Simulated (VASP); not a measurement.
Runs of VASP 6.6.1 on KFeF3. It takes space group Pm-3m (No. 221, cubic). Conventional cell: a = 4.120 Å, b = 4.120 Å, c = 4.120 Å, α = 90.00°, β = 90.00°, γ = 90.00°. Fe (site symmetry m-3m) is surrounded by 6 F at 2.06 Å. K (site symmetry m-3m) has 12 F at 2.91 Å as nearest neighbours. F (site symmetry 4/mmm) has 2 Fe at 2.06 Å as nearest neighbours. 

```tsv
task	level	potentials or basis	cell	k mesh	cutoff (eV)	smearing	gap on the mesh (eV)	pressure (GPa)	moment (μB)	relaxed volume (Å³/atom)
relaxation of cell and atoms	RPBE+D4	VASP PAW PBE potentials, release 64 (Fe, K_sv, F)	relaxed	5 × 5 × 5	600	fermi-dirac 0.05 eV	none	0.0	4.00	14.79
relaxation of cell and atoms	RPBE+D3(BJ)	VASP PAW PBE potentials, release 64 (Fe, K_sv, F)	relaxed	5 × 5 × 5	600	fermi-dirac 0.05 eV	none	0.0	4.00	13.28
band structure	PBEsol	VASP PAW PBE potentials, release 64 (Fe, K_sv, F)	as given	7 × 7 × 7	520	fermi-dirac 0.05 eV	-	-	4.00	-
band structure	PBE	VASP PAW PBE potentials, release 64 (Fe, K_sv, F)	as given	7 × 7 × 7	520	fermi-dirac 0.05 eV	-	-	4.00	-
relaxation of cell and atoms	LDA	VASP PAW LDA potentials, release 64 (Fe, K_sv, F)	relaxed	7 × 7 × 7	600	fermi-dirac 0.05 eV	none	0.0	4.00	12.85
relaxation of cell and atoms	RPBE	VASP PAW PBE potentials, release 64 (Fe, K_sv, F)	relaxed	5 × 5 × 5	600	fermi-dirac 0.05 eV	none	0.0	4.00	15.26
single point	PBE	VASP PAW PBE potentials, release 64 (Fe, K_sv, F)	as given	7 × 7 × 7	520	gaussian 0.011 eV	none	(b)	4.00	-
relaxation of cell and atoms	RPBE+D3	VASP PAW PBE potentials, release 64 (Fe, K_sv, F)	relaxed	5 × 5 × 5	600	fermi-dirac 0.05 eV	none	0.0	4.00	(a)
```

Alike in all rows: spin collinear, ferromagnetic start.

Estimate the missing entries.

(a) 14.85; (b) 2.1.

Caveats: a cell with one magnetic atom can't hold antiferromagnetic order, which such compounds often take; semilocal functionals often make such compounds metallic where correlation or magnetic order opens a gap, which also shifts bond lengths; the PAW data sets were made with another functional, which shifts forces and pressure a little (some runs); pairwise dispersion overbinds metals, which lowers pressure and volume (some runs).

A gap of «none» marks a metal or a gap under the smearing width.

Timing: 8 timed runs behind this (inputs of 5 atoms) took 61 s to 3.7 min of wall time each (median 2 min), on one MPI rank of Intel Xeon 6975P-C (Granite Rapids) or Intel Xeon Platinum 8488C (Sapphire Rapids). Among them: PBE single point, 61 s; PBEsol band structure, 80 s; RPBE+D3 cell relaxation, 2 min; RPBE+D3(BJ) cell relaxation, 2 min; RPBE cell relaxation, 2.2 min; PBE band structure, 3.7 min. Launch command: `mpirun -np 1 vasp_std > vasp.out`. The times give a sense of scale, and aren't a controlled comparison. The hosts were shared with other jobs, which can slow a run.
